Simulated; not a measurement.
**Does InGaAs2 in P-4m2 form from GaAs and InAs?**

Plane-wave DFT with scalar-relativistic PAW potentials, cutoff 420 eV, Γ-centred meshes chosen by cell and gap, Gaussian smearing with energies taken to zero width. Every cell was relaxed (cell and atoms) in a run of its own, within the symmetry of its start. Functional: PBEsol.

The ternary relaxed to P-4m2, 4 atoms in the computed cell, a = 4.144 Å, c = 5.904 Å; sites (symmetry × multiplicity) In -4m2 × 1, Ga -4m2 × 1, As 2mm. × 2.

Total energies hold large constants for each element; a whole number of eV per atom of each element is taken off below, which cancels in a balanced reaction.

| compound | lowest structure computed | structures tried | V (Å³/atom) | gap on mesh (eV) | E (eV per formula unit, common shift removed) |
| --- | --- | --- | --- | --- | --- |
| InGaAs2 | P-4m2 | 2 | 25.35 | 0.00 | -1.6085 |
| GaAs | F-43m | 2 | 22.64 | 0.43 | -0.8589 |
| InAs | F-43m | 3 | 28.19 | 0.00 | -0.8285 |

Problem. Balance the reaction and work out its energy at 0 K.

Solution. The balance is GaAs + InAs → InGaAs2. ΔE = 0.079 eV per formula unit, 19.7 meV/atom, and the volume changes by -0.3 %. This form of the ternary lies above these binaries, so at 0 K it is at best metastable, by at least this much: a few tens of meV per atom are within reach of entropy at synthesis temperatures (k_BT is 86 meV at 1000 K), though mixing entropy favours a disordered solid solution, not this ordered cell. A lower form of a binary that wasn't tried would raise the value, and a lower form of the ternary would lower it.

Cost: 3 timed runs behind this (PBEsol cell relaxation; inputs of 2 to 4 atoms) needed 6.9 s to 3.7 min of wall time each, on 1 to 4 threads of various Arm Neoverse and Intel Xeon processors. Launch command of the longest: `dft run input.yaml --threads 1 --pin off --max-ram 2560MiB --backend cpu --events-out ev --progress --plain --runs-dir out`. The hosts were shared, and the program was a development build.
